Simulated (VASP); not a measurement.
# MgO: how does this run end? (surface energy)

MgO, slab, 10 atoms in the cell. PBEsol; PAW potentials Mg, O (PBE set).

INCAR.step1:
```
PREC = Accurate
ENCUT = 525
EDIFF = 1E-6
ISMEAR = 0
SIGMA = 0.05
LREAL = False
LASPH = True
ALGO = Normal
NELM = 120
LWAVE = False
LCHARG = False
GGA = PS
KPAR = 8
```

INCAR.step2, as INCAR.step1 but for:
```
+ LVHAR = True
+ LVACPOTAV = True
+ LDIPOL = True
+ DIPOL = 0.5 0.5 0.5
```

KPOINTS.step1:
```
Automatic mesh
0
Gamma
  7 5 36
  0 0 0
```

KPOINTS.step2:
```
Automatic mesh
0
Gamma
  7 5 1
  0 0 0
```

POSCAR.step1:
```
MgO
1.0
    2.9754836704      0.0000000000      0.0000000000
    0.0000000000      4.2079693612      0.0000000000
    1.4877418351      2.1039846806      1.4877418351
Mg O
1 1
Direct
    0.0000000000      0.0000000000      0.0000000000
    0.0000000000      0.5000000000      0.0000000000
```

POSCAR.step2:
```
MgO
1.0
    2.9754836704      0.0000000000      0.0000000000
    0.0000000000      4.2079693612      0.0000000000
    0.0000000000      0.0000000000     17.9509673410
Mg O
5 5
Direct
    0.2500000000      0.2500000000      0.3342438258
    0.7500000000      0.7500000000      0.4171219129
    0.2500000000      0.2500000000      0.5000000000
    0.7499999999      0.7500000000      0.5828780871
    0.2499999999      0.2500000000      0.6657561742
    0.2500000000      0.7500000000      0.3342438258
    0.7500000000      0.2500000000      0.4171219129
    0.2500000000      0.7500000000      0.5000000000
    0.7499999999      0.2500000000      0.5828780871
    0.2499999999      0.7500000000      0.6657561742
```

Commands (each step's output is kept before the next begins):
```
cat potpaw_PBE.64/Mg/POTCAR potpaw_PBE.64/O/POTCAR > POTCAR
cp INCAR.step1 INCAR
cp KPOINTS.step1 KPOINTS
cp POSCAR.step1 POSCAR
mpirun -np 8 vasp_std > vasp.out
rm WAVECAR CHG
cp INCAR.step2 INCAR
cp KPOINTS.step2 KPOINTS
cp POSCAR.step2 POSCAR
mpirun -np 8 vasp_std > vasp.out
```

## Answer

The run ends normally, but its results are wrong: surface energy, atoms not relaxed 4.386 in place of 2.515 J/m²; face levels off by up to 0.188 eV.

Cause: LDIPOL without a direction. IDIPOL names the axis along which LDIPOL corrects.

Changes that mend it:
```
(step 2)
+ IDIPOL = 3
```

The working inputs serve as the yardstick here. Their own meshes and cutoffs needn't be converged.

Run times: 3 timed runs behind this took 34 s to 16 min of wall time each, on 8 MPI ranks of AMD EPYC 7R13 (Zen 3). For example: PBEsol relaxation, 16 min. The hosts were shared, so the times are rough.
